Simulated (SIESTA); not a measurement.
The system is AlAs.

```
As Al
1.0
     4.00239    0.00000    0.00000
    -2.00120    3.46617    0.00000
     0.00000    0.00000    6.57780
As Al
2 2
Direct
  0.66667 0.33333 0.87532
  0.33333 0.66667 0.37532
  0.66667 0.33333 0.50068
  0.33333 0.66667 0.00068
```

Measurements of this composition are mostly on another form, of space group No. 216.

Base run:

- Program: SIESTA 5.4.2
- Functional: LDA
- Potentials or basis: PseudoDojo 0.4 standard (LDA files)
- Basis: DZP (energy shift 0.003 Ry; two zetas on semicore shells)
- Grid cutoff: 500 Ry
- Energy shift: 0.003 Ry
- k mesh: 8 × 8 × 4
- Occupations: fermi-dirac, width 0.05 eV
- Spin: no spin polarisation

Its results: band gap on the k mesh 1.78 eV, direct; pressure -0.9 GPa; largest force 0.014 eV/Å.

Question: The run is repeated on the same cell with these changes: functional from LDA to PBEsol; potentials or basis from PseudoDojo 0.4 standard (LDA files) to PseudoDojo 0.4 standard (PBEsol files). What comes out?

Answer: Band gap on the k mesh 1.80 eV, indirect (least direct gap 1.83 eV); pressure 0.9 GPa; largest force 0.017 eV/Å.

Caveats: the basis of atomic orbitals isn't converged, which shifts pressures, moduli and gaps.

Wall times with 4 atoms in the input: LDA band structure, 60 s; PBEsol band structure, 61 s. They ran on one thread of Arm Neoverse V2. Launch command: `siesta AlAs.fdf > AlAs.out 2>&1`. The times give a sense of scale, and aren't a controlled comparison. The hosts were shared, so the times are rough.
